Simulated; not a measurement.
# GaP (P6_3mc): relaxation of cell and atoms with PBE+D3(BJ)

Aim: the relaxation of cell and atoms of GaP with PBE+D3(BJ).

All numbers are computed with an electronic-structure code; they aren't measurements. Logs are shortened: lines on timing, memory, paths and dates and some standing lists are left out, and cuts for length are marked.

### Step 1. The crystal as given

The structure is hexagonal, space group P6_3mc (No. 186). Conventional cell: a = 3.842 Å, b = 3.842 Å, c = 6.333 Å, α = 90.00°, β = 90.00°, γ = 120.00°. Around Ga (site symmetry 3m) lie 4 P at 2.36 to 2.37 Å. Around P (site symmetry 3m) lie 4 Ga at 2.36 to 2.37 Å.

Measurements of this composition are mostly on another form, of space group No. 216.

### Step 2. Relaxation of cell and atoms, PBE+D3(BJ)

Contents of input.yaml:

```yaml
crystal:
  lattice:
    - [3.8417188846, 0.0, 0.0]
    - [-1.9208594423, 3.3270261483, 0.0]
    - [0.0, 0.0, 6.33293273]
  atoms:
    - { symbol: Ga, position: [0.3333333333, 0.6666666667, 5.449e-05] }
    - { symbol: Ga, position: [0.6666666667, 0.3333333333, 0.50005449] }
    - { symbol: P, position: [0.3333333333, 0.6666666667, 0.37394551] }
    - { symbol: P, position: [0.6666666667, 0.3333333333, 0.87394551] }
hamiltonian:
  xc: pbe
  pseudopotentials: { kind: paw }
  dispersion: d3bj
kpoints:
  mp_grid: { grid: [8, 8, 4] }
scf:
  occupations: { method: fermi_dirac, width: 0.05 }
output:
  forces: true
  stress: true
relax:
  f_tol: 0.01
  max_steps: 40
  cell: { stress_tol: 0.05 }
```

Potentials or basis: built-in PAW.

Command:

```console
> dft run input.yaml --threads 2 --pin off --max-ram 5120MiB --backend cpu --events-out ev --progress --plain --runs-dir out
```

Log:

```text
Warning: RAYON_NUM_THREADS=2 ignored (pool sized by the plan → 2); use --threads N
Engine: dft, aarch64-unknown-linux-gnu
Pseudopotentials: kind: paw
Pseudopotential: Ga, paw, valence charge 13, recommended cutoff 420 eV (normal), Ga.paw
Pseudopotential: P, paw, valence charge 5, recommended cutoff 420 eV (normal), P.paw
Functional definition: PBE
  parameter kappa = 0.804
  parameter beta = 0.06672455060314922
  exchange = pbe_x(kappa = kappa, mu = beta*pi^2/3)
  correlation = pbe_c(beta = beta)
Crystal: 4 atoms, lattice volume = 80.944 Å³
Basis set: ecut = 420 eV, 1581 PW (Γ), exchange–correlation on 54×54×90 points (8 copies of the dense FFT grid, shifted against one another)
Bands: 22, of which v1, the nominal top of the filled ones, is band 18 counted from 1 (17 counted from 0)
Symmetry: 12 space group operations
Space group: P63mc (ITA 186), of the structure as read, at distance tolerance 4.3e-5 Å
k-points: 30 of 256 (time reversal used)
Non-local potential: Ga, projectors of the file, l = 0: 2, l = 1: 2, l = 2: 3, l = 3: 1
Non-local potential: P, projectors of the file, l = 0: 2, l = 1: 2, l = 2: 2
PAW form: soft (Blöchl's): semilocal exchange-correlation on the pseudo side does not see the compensation charge
PAW one-centre angular grid: Ga, 590 points (default); XC on 64 Gauss nodes
PAW one-centre angular grid: P, 110 points (default); XC on 64 Gauss nodes
Initial density: superposition of atomic densities (neutral atoms: chi_scale 0, normalization atom), corrected by the library's trained network
Initial wavefunctions: pseudopotential atomic-orbital guess
Functional: x = pbe(κ = 0.804, μ = 0.2195149727645171), c = pbe(β = 0.06672455060314922)
SCF iter   1: F=—  HF=-9080.328193 eV  |F-HF|=—  |Δ(HF+E_count)|=         —  Δρ=1.43e-3  dr2=2.41e-3  ethr=1.77e-3  ⟨swp⟩=6.1  Hψ=3301  notcnv=0
preconditioner: auto → Resta (q_TF=auto, 2.384 Å⁻¹)  ε∞=4.2  [insulator: Δε(μ)=1.358 eV  Ē_g=13.917 eV  σ=0.050 eV  W_gap=1.00  n_scr=22 (ndim 8)  ℏωp=24.8 eV  f_vac=0.022  D(μ)=0.00/eV (n_scr^D=0)  ε∞_Penn≈4.2]
SCF iter   2: F=—  HF=-9080.324910 eV  |F-HF|=—  |Δ(HF+E_count)|=   3.28e-3  Δρ=9.46e-4  dr2=5.47e-4  ethr=6.70e-6  ⟨swp⟩=2.7  Hψ=1527  notcnv=0
SCF iter   3: F=—  HF=-9080.324772 eV  |F-HF|=—  |Δ(HF+E_count)|=   1.38e-4  Δρ=3.76e-4  dr2=1.55e-4  ethr=1.52e-6  ⟨swp⟩=2.0  Hψ=960  notcnv=0
SCF iter   4: F=—  HF=-9080.324827 eV  |F-HF|=—  |Δ(HF+E_count)|=   5.50e-5  Δρ=1.74e-4  dr2=3.73e-5  ethr=4.31e-7  ⟨swp⟩=2.1  Hψ=791  notcnv=0
SCF iter   5: F=—  HF=-9080.324852 eV  |F-HF|=—  |Δ(HF+E_count)|=   2.44e-5  Δρ=6.68e-5  dr2=3.75e-6  ethr=1.03e-7  ⟨swp⟩=2.0  Hψ=904  notcnv=0
SCF iter   6: F=-9080.324854 eV  HF=-9080.324854 eV  |F-HF|=2.12e-8  |Δ(HF+E_count)|=   2.71e-6  Δρ=7.89e-6  dr2=6.81e-8  ethr=2.78e-10  ⟨swp⟩=4.0  Hψ=3258  notcnv=0
SCF 1 converged in 6 iterations: F = -9080.324854 eV  dr2 = 6.81e-8
relax step   1: F+E_penalty+E_count = -9080.32485433 eV  Δ(F+E_penalty+E_count) = +0.000e0 eV  max|allowed force component| = 6.767e-3 eV/Å  Δτ_max = 0.0000 Å  P = -0.207 GPa  Ω = 80.944 Å³  (6 SCF iters, dr2 threshold 1.00e-7 eV, accepted)
Crystal: 4 atoms, lattice volume = 80.800 Å³
Initial density: handed on by an earlier stage of this run
Initial wavefunctions: those handed on with the density
iter 1 solved again at ethr=2.45e-8 eV; its pass at ethr=3.10e-3 eV (dr2=8.82e-6 eV) is discarded
SCF iter   1: F=—  HF=-9080.325015 eV  |F-HF|=—  |Δ(HF+E_count)|=         —  Δρ=1.05e-4  dr2=9.47e-6  ethr=2.45e-8  ⟨swp⟩=2.9  Hψ=3846  notcnv=0
preconditioner: auto → Resta (q_TF=auto, 2.384 Å⁻¹)  ε∞=4.2  [insulator: Δε(μ)=1.379 eV  Ē_g=13.914 eV  σ=0.050 eV  W_gap=1.00  n_scr=22 (ndim 8)  ℏωp=24.8 eV  f_vac=0.020  D(μ)=0.00/eV (n_scr^D=0)  ε∞_Penn≈4.2]
SCF iter   2: F=—  HF=-9080.325018 eV  |F-HF|=—  |Δ(HF+E_count)|=   3.18e-6  Δρ=5.77e-5  dr2=2.83e-6  ethr=2.45e-8  ⟨swp⟩=1.8  Hψ=759  notcnv=0
SCF iter   3: F=—  HF=-9080.325018 eV  |F-HF|=—  |Δ(HF+E_count)|=   3.21e-7  Δρ=1.11e-5  dr2=1.32e-7  ethr=7.87e-9  ⟨swp⟩=2.2  Hψ=891  notcnv=0
SCF iter   4: F=-9080.325018 eV  HF=-9080.325018 eV  |F-HF|=5.32e-8  |Δ(HF+E_count)|=   7.16e-8  Δρ=7.56e-6  dr2=3.96e-8  ethr=3.07e-10  ⟨swp⟩=5.0  Hψ=2506  notcnv=0
SCF 2 converged in 4 iterations: F = -9080.325018 eV  dr2 = 3.96e-8
relax step   2: F+E_penalty+E_count = -9080.32501800 eV  Δ(F+E_penalty+E_count) = -1.637e-4 eV  max|allowed force component| = 1.232e-3 eV/Å  Δτ_max = 0.0006 Å  P = -0.060 GPa  Ω = 80.800 Å³  energy of the carried Pulay correction = +3.717e-5 eV  (4 SCF iters, dr2 threshold 1.11e-7 eV, accepted)
Crystal: 4 atoms, lattice volume = 80.739 Å³
iter 1 solved again at ethr=5.77e-9 eV; its pass at ethr=3.10e-3 eV (dr2=2.08e-6 eV) is discarded
SCF iter   1: F=—  HF=-9080.325041 eV  |F-HF|=—  |Δ(HF+E_count)|=         —  Δρ=4.29e-5  dr2=2.19e-6  ethr=5.77e-9  ⟨swp⟩=3.0  Hψ=3857  notcnv=0
preconditioner: auto → Resta (q_TF=auto, 2.385 Å⁻¹)  ε∞=4.2  [insulator: Δε(μ)=1.377 eV  Ē_g=13.917 eV  σ=0.050 eV  W_gap=1.00  n_scr=22 (ndim 8)  ℏωp=24.8 eV  f_vac=0.020  D(μ)=0.00/eV (n_scr^D=0)  ε∞_Penn≈4.2]
SCF iter   2: F=—  HF=-9080.325046 eV  |F-HF|=—  |Δ(HF+E_count)|=   4.54e-6  Δρ=2.46e-5  dr2=6.97e-7  ethr=5.77e-9  ⟨swp⟩=2.1  Hψ=864  notcnv=0
SCF iter   3: F=—  HF=-9080.325046 eV  |F-HF|=—  |Δ(HF+E_count)|=   1.36e-8  Δρ=6.33e-6  dr2=4.93e-8  ethr=1.94e-9  ⟨swp⟩=2.0  Hψ=919  notcnv=0
SCF iter   4: F=-9080.325046 eV  HF=-9080.325046 eV  |F-HF|=8.60e-9  |Δ(HF+E_count)|=   2.25e-8  Δρ=3.75e-6  dr2=1.03e-8  ethr=5.11e-11  ⟨swp⟩=5.0  Hψ=2536  notcnv=0
SCF 3 converged in 4 iterations: F = -9080.325046 eV  dr2 = 1.03e-8
relax step   3: F+E_penalty+E_count = -9080.32504568 eV  Δ(F+E_penalty+E_count) = -2.769e-5 eV  max|allowed force component| = 2.140e-4 eV/Å  Δτ_max = 0.0001 Å  P = +0.004 GPa  Ω = 80.739 Å³  energy of the carried Pulay correction = +5.289e-5 eV  (4 SCF iters, dr2 threshold 1.84e-8 eV, accepted)
Initial wavefunctions: pseudopotential atomic-orbital guess (no wavefunctions were taken with the density)
iter 1 solved again at ethr=6.28e-7 eV; its pass at ethr=3.10e-3 eV (dr2=2.26e-4 eV) is discarded
SCF iter   1: F=—  HF=-9080.324989 eV  |F-HF|=—  |Δ(HF+E_count)|=         —  Δρ=6.46e-6  dr2=2.00e-8  ethr=6.28e-7  ⟨swp⟩=3.4  Hψ=5102  notcnv=0
eigensolver tolerance schedule: the retry pair's looser diagonalisation over-reported the residual by 11283.94 of it (diagonalisation noise at an unbounded share of the residual, at the tolerance the schedule requests for it); recorded, not acted on — ethr = c·dr2/N_el stays at c = 1.0e-1
preconditioner: auto → Resta (q_TF=auto, 2.385 Å⁻¹)  ε∞=4.2  [insulator: Δε(μ)=1.377 eV  Ē_g=13.917 eV  σ=0.050 eV  W_gap=1.00  n_scr=22 (ndim 8)  ℏωp=24.8 eV  f_vac=0.021  D(μ)=0.00/eV (n_scr^D=0)  ε∞_Penn≈4.2]
SCF iter   2: F=—  HF=-9080.324994 eV  |F-HF|=—  |Δ(HF+E_count)|=   4.72e-6  Δρ=2.26e-6  dr2=4.13e-9  ethr=5.57e-11  ⟨swp⟩=3.2  Hψ=1566  notcnv=0
SCF iter   3: F=—  HF=-9080.324994 eV  |F-HF|=—  |Δ(HF+E_count)|=   3.41e-9  Δρ=1.91e-6  dr2=2.42e-9  ethr=1.15e-11  ⟨swp⟩=2.0  Hψ=1158  notcnv=0
SCF iter   4: F=—  HF=-9080.324994 eV  |F-HF|=—  |Δ(HF+E_count)|=   3.23e-9  Δρ=4.05e-7  dr2=2.19e-10  ethr=6.72e-12  ⟨swp⟩=2.0  Hψ=878  notcnv=0
SCF iter   5: F=-9080.324994 eV  HF=-9080.324994 eV  |F-HF|=3.46e-11  |Δ(HF+E_count)|=  3.66e-10  Δρ=1.55e-7  dr2=2.69e-11  ethr=1.00e-12  ⟨swp⟩=3.7  Hψ=2779  notcnv=0
SCF 4 converged in 5 iterations: F = -9080.324994 eV  dr2 = 2.69e-11
relax step   4: F+E_penalty+E_count = -9080.32499359 eV  Δ(F+E_penalty+E_count) = +5.210e-5 eV  max|allowed force component| = 2.199e-4 eV/Å  Δτ_max = 0.0000 Å  P = +0.003 GPa  Ω = 80.739 Å³  stress off target by 1.28e-2 GPa  SCF on the basis re-selected at this cell (its energy is not comparable with the rows above)  (5 SCF iters)
basis re-selected at this cell: Δ(F+E_penalty+E_count) = +5.210e-5 eV, ΔP = -0.000 GPa vs the last step (what re-selecting the basis moved, of the pressure what is left beyond the Pulay correction that the steps carried, after the strain that the cell walked since its last selection, with what the two solves' SCF thresholds leave and, on support functions, any second-order correction that the steps lacked; it is no measure of the basis error at this ecutwfc). This SCF's stress stands 1.28e-2 GPa from its target on what of the cell is left free (relax.cell.stress_tol is 5.00e-2 GPa) and its largest allowed force component is 2.20e-4 eV/Å (relax.f_tol is 1.00e-2 eV/Å): within both
SCF converged after 5 iterations
Free energy (F): -9080.324994 eV
Harris-Foulkes:  -9080.324994 eV  (|F-HF|=3.46e-11)
Internal energy: -9080.324994 eV  (E = F + TS)
E sigma→0 (E₀):  -9080.324994 eV
Entropy (-TS):   -0.000000 eV (-0.000 meV/atom)
Fermi energy:    7.919105 eV
--- Per-component energies (eV) ---
  E_band       = -115.529232
  E_kinetic    = 372.836114
  E_local      = -4402.184738  (includes V_loc(G=0)·N_el)
  E_nonlocal   = 917.751955
  E_hartree    = 2036.162377
  E_xc         = -261.642847
  E_vxc        = -238.177493  (∫ρ·V_xc dr)
  E_paw        = -5116.807400  (= ΣΔE_a)
  E_vpaw       = -838.079317  (= ΣTr[D̂ρ^β])
  E_aug_tail   = -0.000210  (compensation charges beyond the density's cutoff)
  E_ewald      = -2625.173012
  E_disp       = -1.267232  (pairwise vdW)
  E_smearing   = -0.000000  (= −TS)
  E_closure    = -0.000000  (closes the sum)
  Σ components = -9080.324994   (vs F -9080.324994, Δ=0.00e0)
--- Forces (eV/Å), atoms counted from 1 ---
  atom   1  Ga     0.00000000    -0.00000000     0.00021987
  atom   2  Ga    -0.00000000     0.00000000     0.00021987
  atom   3  P      0.00000000    -0.00000000    -0.00021990
  atom   4  P      0.00000000     0.00000000    -0.00021990
  max |Σ_I F_I| component: 5.80e-8 eV/Å
--- Stress (GPa, compression-positive) ---
       -0.001520      -0.000000      -0.000000
       -0.000000      -0.001520      -0.000000
       -0.000000      -0.000000       0.012752
  P = ⅓ Tr σ = 0.0032 GPa (0.032 kbar)
--- Relaxed structure (3 steps of the walk, 3 accepted, 1 SCFs on fresh bases) ---
  F+E_penalty+E_count = -9080.32499359 eV   max|allowed force component| = 2.199e-4 eV/Å   (the final SCF, on the basis selected at the relaxed cell)
  cell:  # Å, volume = 80.7389 Å³
    - [3.838127674148385, 2.7366787938981077e-33, -8.979727292478166e-34]
    - [-1.9190638370741926, 3.323916068780584, 6.218012969426316e-34]
    - [-3.0427877492140583e-33, 3.7594288793378326e-34, 6.328682758181713]
  atoms:
    - { symbol: Ga, position: [0.3333333333333333, 0.6666666666666666, 0.00013177093898434405] }
    - { symbol: Ga, position: [0.6666666666666666, 0.3333333333333333, 0.5001317709389844] }
    - { symbol: P, position: [0.3333333333333333, 0.6666666666666666, 0.37386822906101563] }
    - { symbol: P, position: [0.6666666666666666, 0.3333333333333333, 0.8738682290610158] }
```

It took 9.4 s on 2 threads of Arm Neoverse V1, shared host; peak memory 0.34 GiB.

Results:

```
Free energy                            : -9080.3250 eV
Relaxed volume                         : 20.18 Å³/atom
Relaxed cell                           : a = 3.838 Å, b = 3.838 Å, c = 6.329 Å, α = 90.00°, β = 90.00°, γ = 120.00°
Space group after relaxing (to 0.05 Å) : P6_3mc (No. 186)
Energy gained by relaxing              : 0.0 meV/atom
Ionic steps                            : 4
Pressure after relaxing                : 0.0 GPa
Band gap on the k mesh                 : 1.38 eV
```

Step by step:
```
step  energy change (eV)  largest force (eV/Å)  volume (Å³)
   1              0.0000                0.0068        80.94
   2             -0.0002                0.0012        80.80
   3             -0.0002                0.0002        80.74
   4             -0.0001                0.0002        80.74
```

Final structure:
```
CELL_PARAMETERS angstrom
3.83813 0.00000 0.00000
-1.91906 3.32392 0.00000
0.00000 0.00000 6.32868
ATOMIC_POSITIONS crystal
Ga 0.33333 0.66667 0.00013
Ga 0.66667 0.33333 0.50013
P 0.33333 0.66667 0.37387
P 0.66667 0.33333 0.87387
```

Caveat: the plane-wave basis is chosen anew once the cell has moved, so the energies of steps on either side of that aren't comparable. A k mesh can miss the band edges.
